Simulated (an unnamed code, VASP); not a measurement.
One calculation of HgS, two programs

Contents of INCAR:

```
SYSTEM = HgS
PREC = Accurate
ENCUT = 600
EDIFF = 1E-7
ISMEAR = 0
SIGMA = 0.1
LREAL = .False.
LASPH = .True.
NELM = 100
ALGO = Fast
ISIF = 3
LWAVE = .False.
LCHARG = .False.
GGA = PE
IBRION = 2
NSW = 70
EDIFFG = -0.005
```

File KPOINTS:

```
Automatic mesh
0
Gamma
  14 14 14
  0 0 0
```

File POSCAR:

```
HgS
1.0
    0.0000000000      2.7446653770      2.7446653770
    2.7446653770      0.0000000000      2.7446653770
    2.7446653770      2.7446653770      0.0000000000
Hg S
1 1
Direct
    0.0000000000      0.0000000000      0.0000000000
    0.5000000000      0.5000000000      0.5000000000
```

Input for the unnamed code:

```yaml
crystal:
  lattice:
    - [0.0, 2.744665377, 2.744665377]
    - [2.744665377, 0.0, 2.744665377]
    - [2.744665377, 2.744665377, 0.0]
  atoms:
    - { symbol: Hg, position: [0.0, 0.0, 0.0] }
    - { symbol: S, position: [0.5, 0.5, 0.5] }
basis:
  ecutwfc: 420
kpoints:
  mp_grid: { grid: [14, 14, 14] }
hamiltonian:
  xc: pbe
scf:
  occupations: { method: gaussian, width: 0.1 }
output:
  forces: true
  stress: true
  eigenvalues: true
relax:
  adjacent_minimum: "off"
  f_tol: 0.005
  max_steps: 50
  cell: { stress_tol: 0.05 }
```

Alike in both runs: task relaxation of cell and atoms; functional PBE; k mesh 14 × 14 × 14; occupations gaussian, width 0.1 eV; no spin polarisation.

|  | VASP | unnamed code |
| --- | --- | --- |
| version | VASP 6.6.1 | unnamed code |
| potentials or method | VASP PAW PBE potentials, release 64 (Hg, S) | scalar-relativistic, plane waves, PAW |
| plane-wave cutoff (eV) | 600 | 420 |
| valence electrons in the cell | 18 | 26 |

|  | VASP | unnamed code | unnamed code less VASP |
| --- | --- | --- | --- |
| gap on the k mesh at the Fermi level, each at its own relaxed structure (eV) | none | none | - |
| relaxed volume (Å³/atom) | 21.69 | 21.57 | -0.115 |
| relaxed cell length with the largest relative difference (Å) | 3.944 | 3.937 | -0.0070 |
| energy change over the relaxation (meV/atom) | -11 | -8 | +2.5 |

A gap of «none» marks a metal or a gap that the smearing closes. The two sets of potentials don't hold the same shells in valence.

The runs have no spin-orbit coupling, so splittings on Hg are missing.

Run times:

- unnamed code: 22 s of wall time on 1 thread of an Arm Neoverse V1, started by `dft run input.yaml --threads 1 --pin off --max-ram 2560MiB --backend cpu --events-out ev --progress --plain --runs-dir out`.

Each run was timed once on a host shared with other jobs, which can slow it. The unnamed code's time covers its whole relaxation, of 5 steps. The unnamed code was a development build.
